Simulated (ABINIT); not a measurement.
The system is NbRh.

```xyz
4
Lattice="4.5100 0.0000 0.0000 0.0000 2.8130 0.0000 0.0000 0.0000 4.8080" Properties=species:S:1:pos:R:3 pbc="T T T"
Rh    3.3825    1.4065    1.5770
Rh    1.1275    1.4065    3.2310
Nb    3.3825    0.0000    3.9329
Nb    1.1275    0.0000    0.8751
```

| Property | Result |
| --- | --- |
| Program | ABINIT 10.8.3 (patched build) |
| Task | relaxation of cell and atoms |
| Functional | PBEsol |
| Potentials or basis | JTH PAW PBE v2.0 |
| Cutoff | 435 eV |
| k mesh | 5 × 8 × 5 |
| Occupations | fermi-dirac, width 0.05 eV |
| Spin | no spin polarisation |

At the start: pressure 1.8 GPa; volume 15.25 Å³/atom.

**Question.** How do energy, volume and symmetry change on relaxing?

**Answer.** Over 6 steps the energy falls by 20.5 meV/atom and the volume is 15.41 Å³/atom (+1.0 %); space group Pmma (No. 51, to 0.05 Å).

Step by step:
```csv
step,energy change (eV),largest force (eV/Å),pressure (GPa),volume (Å³)
1,0.0000,0.6534,1.75,61.00
2,-0.0236,0.5478,0.42,61.32
3,-0.0765,0.0459,1.62,61.20
4,-0.0810,0.0357,0.04,61.60
5,-0.0820,0.0151,-0.16,61.66
6,-0.0822,0.0177,-0.03,61.63
```

Final structure:
```
Rh Nb
1.0
     4.52533    0.00000    0.00000
     0.00000    2.80323    0.00000
     0.00000    0.00000    4.85864
Rh Nb
2 2
Cartesian
  3.3940 1.4016 1.5246
  1.1313 1.4016 3.3340
  3.3940 0.0000 3.9099
  1.1313 0.0000 0.9487
```

Caveat: the PAW data sets were made with another functional, which shifts forces and pressure a little.

The PBEsol cell relaxation behind this (4 atoms in its input) took 2.3 min on 4 MPI ranks of Intel Xeon 6975P-C (Granite Rapids). The command was `mpirun --bind-to none -np 4 abinit run.abi > log 2>&1`. The host was shared with other jobs.
